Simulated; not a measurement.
**TaRu: a phonon run with collinear spin, 1 μB on the first atom, small smearing if insulating**

Level of theory: DFT PBEsol, scalar-relativistic, plane waves, PAW.

Launched with:
```bash
dft run input.yaml --threads 1 --pin off --max-ram 3072MiB --backend cpu --events-out ev --progress --plain --runs-dir out
```

Input (bare energies are in eV):
```yaml
crystal:
  lattice:
    - [3.0280813936, 0.0, 0.0]
    - [0.0, 3.0280813936, 0.0]
    - [0.0, 0.0, 3.3815681473]
  atoms:
    - { symbol: Ta, position: [0.5, 0.5, 0.5], spin: 1.0 }
    - { symbol: Ru, position: [0.0, 0.0, 0.0] }
basis:
  ecutwfc: 420
kpoints:
  mp_grid: { grid: [14, 14, 12] }
hamiltonian:
  xc: pbesol
scf:
  occupations: { method: fermi_dirac, width: 0.15 }
output:
  eigenvalues: true
  populations: true
magnetization:
  spin_polarized: true
phonons:
  method: dfpt
```

From the output:
```
--- Phonons (Γ-DFPT): 4 representative perturbations + reference, on 448 of 2352 k-points (Σ response iterations 12) ---
  k mesh reduced under 8 symmetry operations, with k and −k counted as one. Each operation leaves every solved displacement unchanged or reverses it
  ASR residual: 2.373e-3 → 0.000e0 eV/Å²; symmetrization residual: 8.391e-6 eV/Å²
  ASR residual per site (eV/Å²): 1.43e-3 2.37e-3
  Γ frequencies (cm⁻¹): 0.00 0.00 0.00 150.71 153.55 153.55
  non-analytic LO–TO correction: not included (Born effective charges unavailable; polar crystals: no LO–TO splitting at Γ)
--- Löwdin populations: 2 sites ---
  site symbol q [e]    m [muB]
     0     Ta     12.6985     0.0000
     1     Ru     16.0914     0.0000
  spilling = 0.007245 (of n_electrons = 29.000000)
```

The run took 110 s on 1 thread of Intel(R) Xeon(R) 6975P-C (Granite Rapids) (shared host), peak memory 1.5 GiB.

Beside the reference run (Cutoff 420 eV, 14×14×12 k-points (Γ-centred), Fermi-Dirac smearing of 0.15 eV. No spin polarisation. Phonons by linear response, acoustic sum rule imposed.), the optical modes at Γ (cm⁻¹, by rank, no LO field; i marks imaginary):
```csv
setting,mode 1,mode 2,mode 3
reference run,151,154,154
"collinear spin, 1 μB on the first atom, small smearing if insulating",151,154,154
```

In a metal, frequencies and elastic constants depend on the k mesh and the smearing, soft modes and shear constants most. Spin–orbit coupling is left out, which matters for heavy elements.